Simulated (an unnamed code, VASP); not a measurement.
**One calculation of TiB, two programs**

```xyz
2
Lattice="0.0000 2.4511 2.4511 2.4511 0.0000 2.4511 2.4511 2.4511 0.0000" Properties=species:S:1:pos:R:3 pbc="T T T"
Ti    3.6766    3.6766    3.6766
B     0.0000    0.0000    0.0000
```

Alike in both runs: functional PBE; dispersion D3(BJ); k mesh 14 × 14 × 14; occupations gaussian, width 0.1 eV; no spin polarisation.

The unnamed code relaxed the structure, and its values are those at the end. VASP's run is a single point on that final structure, the one shown.

```csv
,VASP,unnamed code
version,VASP 6.6.1,unnamed code
potentials or method,"VASP PAW PBE potentials, release 64 (Ti_sv, B)","scalar-relativistic, plane waves, PAW"
plane-wave cutoff (eV),520,420
valence electrons in the cell,15,15
```

|  | VASP | unnamed code | unnamed code less VASP |
| --- | --- | --- | --- |
| gap on the k mesh at the Fermi level (eV) | none | none | - |
| pressure (GPa) | 0.0 | 0.0 | -0.01 |

A gap of «none» marks a metal or a gap that the smearing closes.

Caveats: pairwise dispersion overbinds metals, which lowers pressure and volume.

Run times:

- unnamed code: 18 s of wall time on 1 thread (processor not recorded), started by `dft run input.yaml --threads 1 --pin off --max-ram 2560MiB --backend cpu --events-out ev --progress --plain --runs-dir out`.

Each time is that of a single run on a shared host, so it is rough. The unnamed code's time covers its whole relaxation, of 4 steps. The unnamed code was a development build. These times show the scale of the cost.
